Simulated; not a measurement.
Fe–Si: is Fe5Si3 on the hull?

All numbers below come from an electronic-structure code, DFT PBE, scalar-relativistic, plane waves, PAW. Settings: cutoff 420 eV, Γ-centred meshes spaced at most about 0.3 Å⁻¹, and about 0.25 Å⁻¹ or finer for metals (2π included), Gaussian smearing. Spin is collinear in cells that carry moments; the others ran without spin or lost their moments.

The zero of energy is the elements' standard structures at the same level; no fitted shifts are applied.

All energies are static (0 K, no zero-point motion). The magnetic state reached may not be the lowest.

The table holds the lowest structure computed at each composition within 0.1 eV/atom of the hull, and the phase in question; other known phases may be missing.

```
 phase                     form                          source   x(Si)  ΔE_f (eV/atom)
    Fe                  element                               -  0.0000          -0.002
 Fe3Si  BiF3 (D0_3) type, Fm-3m                             COD  0.2500          -0.316
 Fe2Si                    P-3m1                             COD  0.3333          -0.378
Fe5Si3                 P6_3/mcm                             COD  0.3750               ?
  FeSi   FeSi (B20) type, P2_13                             COD  0.5000          -0.511
 FeSi2                     Cmce  Materials Project, matches COD  0.6667          -0.444
    Si                  element                               -  1.0000          -0.001
```

The lowest database cells of Fe (-0.002) and Si (-0.001) lie slightly below the reference, hence the non-zero entries.

Question: Below what formation energy would Fe5Si3 be stable against the other rows?

Answer: The lowest mixture at x = 0.3750 joins Fe3Si (x = 0.2500) and FeSi (x = 0.5000). The lever rule gives a share t = (0.3750 − 0.2500)/(0.5000 − 0.2500) = 0.500 of the atoms in FeSi, so the tie line stands at -0.316 + 0.500 × (-0.511 − (-0.316)) = -0.413 eV/atom.

Question: Does it get there?

Answer: The cell (P6_3/mcm; a = 6.699 Å, c = 4.678 Å) has -0.378 eV/atom, 35 meV/atom above the line. So it would part into Fe3Si and FeSi at 0 K, though the database lists it: temperature or the functional's error may account for a margin of this size.
